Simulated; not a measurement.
AlGaP₂ (P-4m2) from a database of computed structures, relaxed with r2SCAN. Space group P-4m2 (No. 115), tetragonal; conventional cell a = 3.868 Å, c = 5.459 Å, 20.42 Å³ an atom. Al is surrounded by 4 P at 2.37 Å; Ga is surrounded by 4 P at 2.37 Å; P is surrounded by 2 Al at 2.37 Å and 2 Ga at 2.37 Å.

```
Al Ga P
1.0
     3.86789    0.00000    0.00000
     0.00000    3.86789    0.00000
     0.00000    0.00000    5.45871
Al Ga P
1 1 2
Direct
  0.50000 0.50000 0.50000
  0.00000 0.00000 0.00000
  0.00000 0.50000 0.25019
  0.50000 0.00000 0.74981
```

4 runs of a PAW code on this cell differ in the functional (and in the settings that go with it). Levels are in eV from each run's valence top; v1 is the last filled band, c1 the first empty one.

Run A, mean stress +1.9 GPa (compression positive):
```
point     v5     v3     v1    c1    c2    c3
    Γ  -2.38  -0.04   0.00  1.69  1.85  2.82
    X  -4.45  -3.06  -1.00  3.38  3.54  5.79
    M  -5.46  -2.37  -2.34  1.63  1.63  1.67
```

Run B, mean stress +0.4 GPa (compression positive):
```
point     v5     v3     v1    c1    c2    c3
    Γ  -2.61  -0.01   0.00  2.35  2.68  3.73
    X  -4.88  -3.30  -1.07  4.29  4.41  6.79
    M  -6.02  -2.58  -2.57  2.30  2.30  2.44
```

Run C, mean stress +4.4 GPa (compression positive):
```
point     v5     v3     v1     c1     c2     c3
    Γ  -3.29  -0.05   0.00   7.78   8.45   9.93
    X  -6.16  -3.96  -1.26  10.35  10.36  13.00
    M  -7.66  -3.21  -3.14   7.71   7.71   8.10
```

Run D, mean stress 0.0 GPa (compression positive):
```
point     v5     v3     v1    c1    c2    c3
    Γ  -2.48  -0.04   0.00  1.98  2.19  3.41
    X  -4.56  -3.15  -1.04  3.75  3.95  6.23
    M  -5.61  -2.47  -2.44  1.92  1.92  1.95
```

**Question.** Match the runs to PBE, r2SCAN, HSE06, Hartree-Fock.

**Answer.** A is PBE, B is HSE06, C is Hartree-Fock, D is r2SCAN. In order of the gap: PBE 1.61, r2SCAN 1.89, HSE06 2.29, Hartree-Fock 7.71 eV. The stress vanishes for r2SCAN, which relaxed the cell.

The values are computed, spin-unpolarised, and not measurements.

The program warns that its thresholds are loose for a hybrid's stress.

The meshes of the hybrids are coarse, so their gaps aren't converged to the digits shown.

Timing: 6 timed runs behind this (inputs of 4 atoms) took 12 s to 2.3 min of wall time each (median 31 s), on 2 threads of Arm Neoverse N1 or Intel Xeon Platinum 8488C (Sapphire Rapids). For example: PBE band structure, 12 s; r2SCAN single point, 16 s; PBE relaxation, 27 s; r2SCAN relaxation, 36 s; HSE06 single point, 1.9 min. Launch command: `dft run input.yaml --threads 2 --pin off --max-ram 2211MiB --backend cpu --events-out ev --progress --plain --runs-dir out`. This isn't a like-for-like benchmark. The hosts were shared, and the program was a development build.
